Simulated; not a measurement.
# YTe: further runs on the relaxed cell

An exercise on one series of results from a longer session: the logs are not shown, and one member is left open.

Computed with an electronic-structure code (DFT PBEsol, scalar-relativistic, plane waves, PAW, unless a step's input says otherwise).

1 further run of the same task is left out (set aside as unsound or not needed).

### The system as given

It takes space group Fm-3m (No. 225, cubic). The conventional cell has a = 6.080 Å, b = 6.080 Å, c = 6.080 Å, α = 90.00°, β = 90.00°, γ = 90.00°. Y (site symmetry m-3m) is surrounded by 6 Te at 3.04 Å. Te (site symmetry m-3m) has 6 Y at 3.04 Å in its first shell of neighbours.

Structure file:

```cif
data_structure
_symmetry_space_group_name_H-M 'Fm-3m'
_symmetry_Int_Tables_number 225
_cell_length_a 6.0796
_cell_length_b 6.0796
_cell_length_c 6.0796
_cell_angle_alpha 90.000
_cell_angle_beta 90.000
_cell_angle_gamma 90.000
_cell_volume 224.71
loop_
_atom_site_label
_atom_site_type_symbol
_atom_site_symmetry_multiplicity
_atom_site_Wyckoff_symbol
_atom_site_fract_x
_atom_site_fract_y
_atom_site_fract_z
_atom_site_occupancy
Y1 Y 4 a 0.00000 0.00000 0.00000 1
Te1 Te 4 b 0.50000 0.00000 0.00000 1
```

This cell was relaxed beforehand with the same method: volume 28.09 Å³/atom, gap on the mesh none (metal).

The first run:

Contents of input.yaml:

```yaml
crystal:
  lattice:
    - [0.0, 3.0397956724, 3.0397956724]
    - [3.0397956724, 0.0, 3.0397956724]
    - [3.0397956724, 3.0397956724, 0.0]
  atoms:
    - { symbol: "Y", position: [0.0, 0.0, 0.0] }
    - { symbol: Te, position: [0.5, 0.5, 0.5] }
basis:
  ecutwfc: 420
kpoints:
  mp_grid: { grid: [12, 12, 12] }
  band_path:
    path:
      - [[0.0, 0.0, 0.0], [0.5, 0.0, 0.5], [0.625, 0.25, 0.625]]
      - [[0.375, 0.375, 0.75], [0.0, 0.0, 0.0], [0.5, 0.5, 0.5], [0.5, 0.25, 0.75], [0.5, 0.0, 0.5]]
    npoints: 14
hamiltonian:
  xc: pbesol
scf:
  occupations: { method: gaussian, width: 0.1 }
  n_extra_bands: 6
output:
  forces: true
  stress: true
  eigenvalues: true
  populations: true
  dos: { projected: true, de: 0.02, nscf_kmesh: { grid: [18, 18, 18] } }
  bader: true
  write_density: true
  write_potential: true
  elf: true
  volumetric_format: npy
```

On the command line:

```
$ dft run input.yaml --threads 1 --pin off --max-ram 2560MiB --backend cpu --events-out ev --progress --plain --runs-dir out
```

Among the steps run: Electronic structure at the relaxed geometry; The cell scaled to 0.97 of its volume; The cell scaled to 1.03 of its volume; Volume × 0.94; Point at V/V0 = 1.06.

One table of the session follows, with a row left open; its other results are not shown here.

It belongs to the step «Energy against volume». 

```
volume (Å³/atom)  energy above the lowest point (meV/atom)  pressure (GPa)
          26.403                                      24.1            4.87
          27.246                                       5.7            2.24
          28.089                                       0.0           -0.01
          28.931                                         ?               ?
          29.774                                      19.8           -3.54
```

Q: Estimate the row for volume (Å³/atom) = 28.931 from the others.

Worked estimate for «energy above the lowest point (meV/atom)». A straight line through the neighbours (28.089, 0.0) and (29.774, 19.8) gives 0.0 + (19.8 − 0.0) × (28.931 − 28.089) / (29.774 − 28.089) = 9.9; a parabola fitted to 3 rows on both sides gives 4.7.

**Answer.** energy above the lowest point (meV/atom): 5.2; pressure (GPa): -1.91. In «energy above the lowest point (meV/atom)» the line misses by +4.7 and the parabola by -0.5.

Wall-clock times with 2 atoms in the input, where recorded: PBEsol single point (5 runs), 3.1 to 19 s each; PBEsol cell relaxation, 15 s. They ran on one thread of Arm Neoverse V2. Each time covers all that its run computed. The hosts were shared, and the program was a development build.
